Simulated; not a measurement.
Relaxed bulk ReB2, space group P6_3/mmc (No. 194):

```
Re B
1.0
     2.90987    0.00000    0.00000
    -1.45493    2.52002    0.00000
     0.00000    0.00000    7.49676
Re B
2 4
Direct
  0.33333 0.66667 0.25000
  0.66667 0.33333 0.75000
  0.33333 0.66667 0.54762
  0.66667 0.33333 0.04762
  0.33333 0.66667 0.95238
  0.66667 0.33333 0.45238
```

Miller indices refer to the conventional cell of P6_3/mmc (No. 194), a = 2.910 Å, b = 2.910 Å, c = 7.497 Å, α = 90.00°, β = 90.00°, γ = 120.00°.

Consider the (001) slab of 12 planes, 13.5 Å thick with 15 Å of vacuum as cut; outer planes B (top) and Re (bottom), all atoms relaxed.

The calculation used DFT PBE, scalar-relativistic, plane waves, PAW. Cutoff 420 eV; k points 12×12×1 on the computed 12-atom cell (Γ-centred); Gaussian smearing, width 0.10 eV; no spin polarisation. The cell repeats along c with a dipole correction in the vacuum.

Problem. Predict the surface energy (mean of both faces).

Solution. 4.47 J/m².

Problem. Estimate the work function.

Solution. 4.89 eV (top), 4.39 eV (bottom).

Problem. Predict the dipole of the slab along +c, per cell.

Solution. -0.0203 e·Å.

Problem. The top two planes lie 0.714 Å apart in the bulk. How does relaxation change this?

Solution. The spacing becomes 0.471 Å (-34.0 %).

Slabs this thin can still miss converged surface energies by a few hundredths of a J/m² and work functions by about a tenth of an eV.

Spin-orbit coupling is left out, which matters for the bands of heavy elements.

γ = (E_slab − N·E_bulk)/2A = 4.096 eV / (2 × 7.33 Å²) = 279.3 meV/Å² = 4.47 J/m², with N = 12 atoms. The top two spacings change in opposite senses (-34.0 and +7.8 %). The faces differ by 0.50 eV because the slab carries a dipole: a dipole layer of p per area A shifts the vacuum level by e·p/(ε0·A) = 180.95 V·Å × 0.0203 e·Å / 7.33 Å² = 0.50 eV.

Wall-clock times, where recorded: PBE single point (2 runs, 6 to 12 atoms), 1.9 to 18 s each; PBE cell relaxation (6 atoms), 22 s; PBE relaxation (12 atoms), 65 s. They ran on 2 threads of Arm Neoverse V2. Launch command: `dft run input.yaml --threads 2 --pin off --max-ram 5632MiB --backend cpu --events-out ev --progress --plain --runs-dir out`. Each time covers all that its run computed. The hosts were shared with other jobs. The program was a development build.
